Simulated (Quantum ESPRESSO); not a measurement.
# Te2W (Pmn2_1) in Quantum ESPRESSO: band structure with PBE

Aim: the band structure of Te2W with PBE.

Program: Quantum ESPRESSO 7.5. These are calculated values, not measurements. Logs are shortened: lines on timing, memory, paths and dates and some standing lists are left out, and cuts for length are marked.

### Step 1. The structure

It takes space group Pmn2_1 (No. 31, orthorhombic). The conventional cell has a = 3.496 Å, b = 6.282 Å, c = 14.070 Å, α = 90.00°, β = 90.00°, γ = 90.00°. W (site symmetry m) has 6 Te at 2.71 to 2.82 Å and 2 W at 2.86 Å as nearest neighbours. W (site symmetry m) is surrounded by 6 Te at 2.71 to 2.82 Å and 2 W at 2.86 Å. Te (site symmetry m) has 3 W at 2.71 to 2.72 Å as nearest neighbours. Around Te (site symmetry m) lie 3 W at 2.81 Å. Around Te (site symmetry m) lie 3 W at 2.71 Å. Te (site symmetry m) has 3 W at 2.82 Å as nearest neighbours.

### Step 2. Band structure, PBE

pw.in reads:

```
&CONTROL
  calculation = 'scf'
  prefix = 'pwscf'
  outdir = './tmp'
  pseudo_dir = './pseudo'
  tprnfor = .true.
  tstress = .true.
  disk_io = 'low'
/
&SYSTEM
  ibrav = 0
  nat = 12
  ntyp = 2
  ecutwfc = 55
  ecutrho = 440
  nbnd = 67
  occupations = 'smearing'
  smearing = 'fd'
  degauss = 0.00367493
/
&ELECTRONS
  conv_thr = 2.4d-09
  electron_maxstep = 120
  mixing_beta = 0.5
/
ATOMIC_SPECIES
W    183.8400 W_pbe_v1.2.uspp.F.UPF
Te   127.6000 Te_pbe_v1.uspp.F.UPF
CELL_PARAMETERS angstrom
   3.4960000000    0.0000000000    0.0000000000
   0.0000000000    6.2820000000    0.0000000000
   0.0000000000    0.0000000000   14.0700000000
ATOMIC_POSITIONS angstrom
W      0.0000000000    5.6569410000    7.0350000000
W      1.7480000000    0.6250590000    0.0000000000
W      1.7480000000    3.4010748000    7.2446430000
W      0.0000000000    2.8809252000    0.2096430000
Te     1.7480000000    5.0268564000    5.0652000000
Te     0.0000000000    1.2551436000   12.1002000000
Te     0.0000000000    5.3503794000    1.5575490000
Te     1.7480000000    0.9316206000    8.5925490000
Te     1.7480000000    2.2357638000    2.1822570000
Te     0.0000000000    4.0462362000    9.2172570000
Te     0.0000000000    1.8475362000    5.6772450000
Te     1.7480000000    4.4344638000   12.7122450000
K_POINTS automatic
8 5 2 0 0 0
```

bands.in reads:

```
&CONTROL
  calculation = 'bands'
  prefix = 'pwscf'
  outdir = './tmp'
  pseudo_dir = './pseudo'
  disk_io = 'low'
  verbosity = 'high'
/
&SYSTEM
  ibrav = 0
  nat = 12
  ntyp = 2
  ecutwfc = 55
  ecutrho = 440
  nbnd = 67
  occupations = 'smearing'
  smearing = 'fd'
  degauss = 0.00367493
/
&ELECTRONS
  conv_thr = 1d-08
  electron_maxstep = 120
  mixing_beta = 0.5
  diago_full_acc = .true.
/
ATOMIC_SPECIES
W    183.8400 W_pbe_v1.2.uspp.F.UPF
Te   127.6000 Te_pbe_v1.uspp.F.UPF
CELL_PARAMETERS angstrom
   3.4960000000    0.0000000000    0.0000000000
   0.0000000000    6.2820000000    0.0000000000
   0.0000000000    0.0000000000   14.0700000000
ATOMIC_POSITIONS angstrom
W      0.0000000000    5.6569410000    7.0350000000
W      1.7480000000    0.6250590000    0.0000000000
W      1.7480000000    3.4010748000    7.2446430000
W      0.0000000000    2.8809252000    0.2096430000
Te     1.7480000000    5.0268564000    5.0652000000
Te     0.0000000000    1.2551436000   12.1002000000
Te     0.0000000000    5.3503794000    1.5575490000
Te     1.7480000000    0.9316206000    8.5925490000
Te     1.7480000000    2.2357638000    2.1822570000
Te     0.0000000000    4.0462362000    9.2172570000
Te     0.0000000000    1.8475362000    5.6772450000
Te     1.7480000000    4.4344638000   12.7122450000
K_POINTS crystal
60
 0.0000000000  0.0000000000  0.0000000000 1
 0.0714285714  0.0000000000  0.0000000000 1
 0.1428571429  0.0000000000  0.0000000000 1
 0.2142857143  0.0000000000  0.0000000000 1
 0.2857142857  0.0000000000  0.0000000000 1
 0.3571428571  0.0000000000  0.0000000000 1
 0.4285714286  0.0000000000  0.0000000000 1
 0.5000000000  0.0000000000  0.0000000000 1
 0.5000000000  0.1250000000  0.0000000000 1
 0.5000000000  0.2500000000  0.0000000000 1
 0.5000000000  0.3750000000  0.0000000000 1
 0.5000000000  0.5000000000  0.0000000000 1
 0.4375000000  0.5000000000  0.0000000000 1
 0.3750000000  0.5000000000  0.0000000000 1
 0.3125000000  0.5000000000  0.0000000000 1
 0.2500000000  0.5000000000  0.0000000000 1
 0.1875000000  0.5000000000  0.0000000000 1
 0.1250000000  0.5000000000  0.0000000000 1
 0.0625000000  0.5000000000  0.0000000000 1
 0.0000000000  0.5000000000  0.0000000000 1
 0.0000000000  0.3750000000  0.0000000000 1
 0.0000000000  0.2500000000  0.0000000000 1
 0.0000000000  0.1250000000  0.0000000000 1
 0.0000000000  0.0000000000  0.0000000000 1
 0.0000000000  0.0000000000  0.5000000000 1
 0.0625000000  0.0000000000  0.5000000000 1
 0.1250000000  0.0000000000  0.5000000000 1
 0.1875000000  0.0000000000  0.5000000000 1
 0.2500000000  0.0000000000  0.5000000000 1
 0.3125000000  0.0000000000  0.5000000000 1
 0.3750000000  0.0000000000  0.5000000000 1
 0.4375000000  0.0000000000  0.5000000000 1
 0.5000000000  0.0000000000  0.5000000000 1
 0.5000000000  0.1250000000  0.5000000000 1
 0.5000000000  0.2500000000  0.5000000000 1
 0.5000000000  0.3750000000  0.5000000000 1
 0.5000000000  0.5000000000  0.5000000000 1
 0.4444444444  0.5000000000  0.5000000000 1
 0.3888888889  0.5000000000  0.5000000000 1
 0.3333333333  0.5000000000  0.5000000000 1
 0.2777777778  0.5000000000  0.5000000000 1
 0.2222222222  0.5000000000  0.5000000000 1
 0.1666666667  0.5000000000  0.5000000000 1
 0.1111111111  0.5000000000  0.5000000000 1
 0.0555555556  0.5000000000  0.5000000000 1
 0.0000000000  0.5000000000  0.5000000000 1
 0.0000000000  0.4000000000  0.5000000000 1
 0.0000000000  0.3000000000  0.5000000000 1
 0.0000000000  0.2000000000  0.5000000000 1
 0.0000000000  0.1000000000  0.5000000000 1
 0.0000000000  0.0000000000  0.5000000000 1
 0.0000000000  0.5000000000  0.0000000000 1
 0.0000000000  0.5000000000  0.2500000000 1
 0.0000000000  0.5000000000  0.5000000000 1
 0.5000000000  0.0000000000  0.5000000000 1
 0.5000000000  0.0000000000  0.2500000000 1
 0.5000000000  0.0000000000  0.0000000000 1
 0.5000000000  0.5000000000  0.0000000000 1
 0.5000000000  0.5000000000  0.2500000000 1
 0.5000000000  0.5000000000  0.5000000000 1
```

Potentials or basis: SSSP 1.3 efficiency PBE.

Started as:

```
$ OMP_NUM_THREADS=1 mpirun -n 2 pw.x -nk 2 -in pw.in > pw.out
$ OMP_NUM_THREADS=1 mpirun -n 2 pw.x -nk 2 -in bands.in > bands.out
```

pw.out:

```text
This program is part of the open-source Quantum ESPRESSO suite
     for quantum simulation of materials; please cite
[... 6 lines left out ...]
     using ibrav=0 with symmetry is DISCOURAGED, use correct ibrav instead

     K-points division:     npool     =       2
     Subspace diagonalization in iterative solution of the eigenvalue problem:
     a serial algorithm will be used

     G-vector sticks info
     --------------------
     sticks:   dense  smooth     PW     G-vecs:    dense   smooth      PW
     Sum        2751    1371    403               324907   114899   17729

     Using Slab Decomposition

     bravais-lattice index     =            0
     lattice parameter (alat)  =       6.6065  a.u.
     unit-cell volume          =    2085.2592 (a.u.)^3
     number of atoms/cell      =           12
     number of atomic types    =            2
     number of electrons       =       104.00
     number of Kohn-Sham states=           67
     kinetic-energy cutoff     =      55.0000  Ry
     charge density cutoff     =     440.0000  Ry
     scf convergence threshold =      2.4E-09
     mixing beta               =       0.5000
     number of iterations used =            8  plain     mixing
     Exchange-correlation= SLA  PW   PBE  PBE
                           (   1   4   3   4   0   0   0)

     celldm(1)=   6.606483  celldm(2)=   0.000000  celldm(3)=   0.000000
     celldm(4)=   0.000000  celldm(5)=   0.000000  celldm(6)=   0.000000

     crystal axes: (cart. coord. in units of alat)
               a(1) = (   1.000000   0.000000   0.000000 )
               a(2) = (   0.000000   1.796911   0.000000 )
               a(3) = (   0.000000   0.000000   4.024600 )

     reciprocal axes: (cart. coord. in units 2 pi/alat)
               b(1) = (  1.000000  0.000000  0.000000 )
               b(2) = (  0.000000  0.556511  0.000000 )
               b(3) = (  0.000000  0.000000  0.248472 )

     PseudoPot. # 1 for W  read from file:
     W_pbe_v1.2.uspp.F.UPF
     Pseudo is Ultrasoft + core correction, Zval = 14.0
     Generated by new atomic code, or converted to UPF format
     Using radial grid of  923 points,  8 beta functions with:
                l(1) =   0
                l(2) =   0
                l(3) =   0
                l(4) =   1
                l(5) =   1
                l(6) =   2
                l(7) =   2
                l(8) =   3
     Q(r) pseudized with  6 coefficients,  rinner =    1.350   1.350   1.350
                                                       1.350   1.350   1.350
                                                       1.350

     PseudoPot. # 2 for Te read from file:
     Te_pbe_v1.uspp.F.UPF
     Pseudo is Ultrasoft + core correction, Zval =  6.0
     Generated by new atomic code, or converted to UPF format
     Using radial grid of  891 points,  5 beta functions with:
                l(1) =   0
                l(2) =   0
                l(3) =   1
                l(4) =   1
                l(5) =   2
     Q(r) pseudized with  6 coefficients,  rinner =    1.800   1.800   1.800
                                                       1.800   1.800

     atomic species   valence    mass     pseudopotential
     W                14.00   183.84000     W ( 1.00)
     Te                6.00   127.60000     Te( 1.00)

      4 Sym. Ops. (no inversion) found ( 2 have fractional translation)

   Cartesian axes

     site n.     atom                  positions (alat units)
         1        W      tau(   1) = (   0.0000000   1.6181181   2.0122998  )
         2        W      tau(   2) = (   0.5000000   0.1787926   0.0000000  )
         3        W      tau(   3) = (   0.5000000   0.9728475   2.0722663  )
         4        W      tau(   4) = (   0.0000000   0.8240633   0.0599665  )
         5        Te     tau(   5) = (   0.5000000   1.4378880   1.4488558  )
         6        Te     tau(   6) = (   0.0000000   0.3590228   3.4611556  )
         7        Te     tau(   7) = (   0.0000000   1.5304289   0.4455232  )
         8        Te     tau(   8) = (   0.5000000   0.2664819   2.4578229  )
         9        Te     tau(   9) = (   0.5000000   0.6395205   0.6242154  )
        10        Te     tau(  10) = (   0.0000000   1.1573902   2.6365152  )
        11        Te     tau(  11) = (   0.0000000   0.5284715   1.6239259  )
        12        Te     tau(  12) = (   0.5000000   1.2684393   3.6362257  )

     number of k points=    30  Fermi-Dirac smearing, width (Ry)=  0.0037
                       cart. coord. in units 2pi/alat
        k(    1) = (   0.0000000   0.0000000   0.0000000), wk =   0.0250000
        k(    2) = (   0.0000000   0.0000000  -0.1242360), wk =   0.0250000
        k(    3) = (   0.0000000   0.1113021   0.0000000), wk =   0.0500000
        k(    4) = (   0.0000000   0.1113021  -0.1242360), wk =   0.0500000
        k(    5) = (   0.0000000   0.2226043   0.0000000), wk =   0.0500000
        k(    6) = (   0.0000000   0.2226043  -0.1242360), wk =   0.0500000
[... 22 lines left out ...]
        k(   29) = (  -0.5000000   0.2226043   0.0000000), wk =   0.0500000
        k(   30) = (  -0.5000000   0.2226043  -0.1242360), wk =   0.0500000

     Dense  grid:   324907 G-vectors     FFT dimensions: (  48,  80, 180)

     Smooth grid:   114899 G-vectors     FFT dimensions: (  32,  60, 128)

     Initial potential from superposition of free atoms

     starting charge     103.5969, renormalised to     104.0000

     negative rho (up, down):  2.567E-01 0.000E+00
     Starting wfcs are   84 randomized atomic wfcs

     Self-consistent Calculation

     iteration #  1     ecut=    55.00 Ry     beta= 0.50
     Davidson diagonalization with overlap
     ethr =  1.00E-02,  avg # of iterations =  2.0

     Threshold (ethr) on eigenvalues was too large:
     Diagonalizing with lowered threshold

     Davidson diagonalization with overlap
     ethr =  8.56E-04,  avg # of iterations =  1.0

     negative rho (up, down):  2.678E-01 0.000E+00

     total energy              =    -848.18148459 Ry
     estimated scf accuracy    <       0.92650553 Ry

     iteration #  2     ecut=    55.00 Ry     beta= 0.50
     Davidson diagonalization with overlap
     ethr =  8.91E-04,  avg # of iterations =  3.2

     negative rho (up, down):  2.675E-01 0.000E+00

     total energy              =    -848.05915619 Ry
     estimated scf accuracy    <       4.59167447 Ry

     iteration #  3     ecut=    55.00 Ry     beta= 0.50
     Davidson diagonalization with overlap
     ethr =  8.91E-04,  avg # of iterations =  2.3
[... 78 lines left out ...]
     iteration # 12     ecut=    55.00 Ry     beta= 0.50
     Davidson diagonalization with overlap
     ethr =  8.39E-11,  avg # of iterations =  4.2

     negative rho (up, down):  2.765E-01 0.000E+00

     total energy              =    -848.60683892 Ry
     estimated scf accuracy    <       0.00000013 Ry

     iteration # 13     ecut=    55.00 Ry     beta= 0.50
     Davidson diagonalization with overlap
     ethr =  8.39E-11,  avg # of iterations =  2.1

     negative rho (up, down):  2.765E-01 0.000E+00

     End of self-consistent calculation

          k = 0.0000 0.0000 0.0000 ( 14301 PWs)   bands (ev):

   -63.9697 -63.9697 -63.9358 -63.9358 -28.3233 -28.3233 -28.2900 -28.2900
   -28.2359 -28.2359 -28.1109 -28.1109 -28.1094 -28.1094 -27.9195 -27.9195
    -3.2173  -2.9762  -2.1298  -1.7124  -1.1455  -0.9678  -0.9427  -0.7532
     3.8672   3.9416   4.1452   4.9525   5.1175   5.4169   5.8176   5.9029
     6.6100   7.5102   7.5610   7.5861   7.6688   7.6887   7.8043   8.1774
     8.4470   8.4540   8.7835   9.0147   9.2486   9.4676   9.6300   9.7770
     9.9232  10.1506  10.1535  10.2499  11.1163  11.2513  11.3538  11.4214
    11.4928  12.2315  12.2935  12.6138  12.7180  12.8741  13.3625  13.4394
    13.5882  13.8413  13.8910

          k = 0.0000 0.0000-0.1242 ( 14326 PWs)   bands (ev):

   -63.9697 -63.9697 -63.9358 -63.9358 -28.3233 -28.3233 -28.2900 -28.2900
   -28.2359 -28.2359 -28.1110 -28.1110 -28.1094 -28.1094 -27.9195 -27.9195
    -3.1156  -3.1156  -1.9014  -1.9014  -1.1105  -1.1105  -0.7972  -0.7972
     4.0124   4.0124   4.3365   4.3365   5.2090   5.2090   5.9818   5.9818
     7.1724   7.1724   7.5467   7.5467   7.6787   7.6787   7.9262   7.9262
     8.4781   8.4781   8.8206   8.8206   9.4801   9.4801   9.5548   9.5548
    10.1488  10.1488  10.1913  10.1913  11.1508  11.1508  11.4232  11.4232
    11.8586  11.8586  12.3912  12.3912  12.6579  12.6579  13.6770  13.6782
    13.7740  13.8167  13.8279
[... 325 lines left out ...]
          k =-0.5000 0.2226-0.1242 ( 14396 PWs)   bands (ev):

   -63.9513 -63.9513 -63.9500 -63.9500 -28.3841 -28.3841 -28.3787 -28.3787
   -28.1886 -28.1886 -28.1856 -28.1856 -27.9882 -27.9882 -27.9876 -27.9876
    -1.0180  -1.0180  -0.9379  -0.9379  -0.5356  -0.5356  -0.5185  -0.5185
     3.9297   3.9297   3.9723   3.9723   5.1994   5.1994   5.2390   5.2390
     6.3960   6.3960   6.6185   6.6185   7.3026   7.3026   7.5800   7.5800
     7.7263   7.7263   7.9566   7.9566   8.3182   8.3182   8.3710   8.3710
     9.0501   9.0501   9.1270   9.1270  11.5642  11.5642  11.6802  11.6802
    12.0319  12.0319  12.2053  12.2053  12.4733  12.4733  12.8184  12.8184
    13.6786  13.6787  14.0867

     the Fermi energy is    10.2734 ev

!    total energy              =    -848.60683894 Ry
     estimated scf accuracy    <          1.2E-09 Ry
     smearing contrib. (-TS)   =      -0.00138687 Ry
     internal energy E=F+TS    =    -848.60545207 Ry

     The total energy is F=E-TS. E is the sum of the following terms:
     one-electron contribution =    -397.97725070 Ry
     hartree contribution      =     237.09348335 Ry
     xc contribution           =    -280.85863269 Ry
     ewald contribution        =    -406.86305202 Ry

     convergence has been achieved in  13 iterations

     negative rho (up, down):  2.765E-01 0.000E+00

     Forces acting on atoms (cartesian axes, Ry/au):

     atom    1 type  1   force =    -0.00000000   -0.00368715   -0.00067297
     atom    2 type  1   force =     0.00000000    0.00368715   -0.00067297
     atom    3 type  1   force =     0.00000000    0.00525099    0.00013358
     atom    4 type  1   force =    -0.00000000   -0.00525099    0.00013358
     atom    5 type  2   force =     0.00000000    0.00204026   -0.01708700
     atom    6 type  2   force =     0.00000000   -0.00204026   -0.01708700
     atom    7 type  2   force =     0.00000000    0.00032414    0.00651785
     atom    8 type  2   force =     0.00000000   -0.00032414    0.00651785
     atom    9 type  2   force =     0.00000000    0.00288524    0.01581154
     atom   10 type  2   force =     0.00000000   -0.00288524    0.01581154
     atom   11 type  2   force =     0.00000000   -0.00032230   -0.00470299
     atom   12 type  2   force =     0.00000000    0.00032230   -0.00470299

     Total force =     0.036357     Total SCF correction =     0.000084

     Computing stress (Cartesian axis) and pressure

     negative rho (up, down):  2.765E-01 0.000E+00
          total   stress  (Ry/bohr**3)                   (kbar)     P=       33.88
   0.00020766   0.00000000   0.00000000           30.55        0.00        0.00
   0.00000000   0.00021327   0.00000000            0.00       31.37        0.00
   0.00000000   0.00000000   0.00027010            0.00        0.00       39.73

=------------------------------------------------------------------------------=
   JOB DONE.
=------------------------------------------------------------------------------=
```

It took 21 min on 2 MPI ranks of Arm Neoverse V2, shared host; peak memory 2.8 GiB.

Results:

- Free energy: -11545.8842 eV
- Pressure: 3.4 GPa
- Largest force: 0.442 eV/Å
- Band gap on the k mesh: none (metal or under the smearing width)

Forces on the atoms (eV/Å):
```
W    0.000 -0.095 -0.017
W    0.000  0.095 -0.017
W    0.000  0.135  0.003
W    0.000 -0.135  0.003
Te   0.000  0.052 -0.439
Te   0.000 -0.052 -0.439
Te   0.000  0.008  0.168
Te   0.000 -0.008  0.168
Te   0.000  0.074  0.407
Te   0.000 -0.074  0.407
Te   0.000 -0.008 -0.121
Te   0.000  0.008 -0.121
```

Stress tensor (GPa, compression positive):
```
3.05 0.00 0.00
0.00 3.14 0.00
0.00 0.00 3.97
```

Levels at the corners of the path, in eV from the Fermi level:
```
point  band 48  band 49  band 50  band 51  band 52  band 53  band 54  band 55  band 56  band 57
    Γ    -0.50    -0.35    -0.12    -0.12    -0.02     0.84     0.98     1.08     1.15     1.22
    X    -1.71    -1.65    -1.65    -1.61    -1.61     1.34     1.34     1.52     1.52     1.61
    S    -1.88    -1.13    -1.13    -1.09    -1.09     1.34     1.34     1.36     1.36     1.93
    Y    -0.92    -0.86    -0.86    -0.73    -0.65     0.24     0.28     0.68     0.74     1.58
    Γ    -0.50    -0.35    -0.12    -0.12    -0.02     0.84     0.98     1.08     1.15     1.22
    Z    -0.72    -0.12    -0.12    -0.08    -0.08     0.88     0.88     1.15     1.15     1.59
    U    -1.82    -1.65    -1.65    -1.54    -1.54     1.27     1.27     1.49     1.49     1.64
    R    -1.86    -1.14    -1.14    -1.08    -1.08     1.30     1.30     1.38     1.38     1.83
    T    -0.92    -0.86    -0.86    -0.55    -0.55     0.28     0.28     0.70     0.70     1.47
    Z    -0.72    -0.12    -0.12    -0.08    -0.08     0.88     0.88     1.15     1.15     1.59
    Y    -0.92    -0.86    -0.86    -0.73    -0.65     0.24     0.28     0.68     0.74     1.58
    T    -0.92    -0.86    -0.86    -0.55    -0.55     0.28     0.28     0.70     0.70     1.47
    U    -1.82    -1.65    -1.65    -1.54    -1.54     1.27     1.27     1.49     1.49     1.64
    X    -1.71    -1.65    -1.65    -1.61    -1.61     1.34     1.34     1.52     1.52     1.61
    S    -1.88    -1.13    -1.13    -1.09    -1.09     1.34     1.34     1.36     1.36     1.93
    R    -1.86    -1.14    -1.14    -1.08    -1.08     1.30     1.30     1.38     1.38     1.83
```

Caveat: spin-orbit coupling is left out, which moves the levels of the heavy elements; this functional lacks dispersion, which binds the layers, so the pressure and a relaxed spacing across them are unreliable.
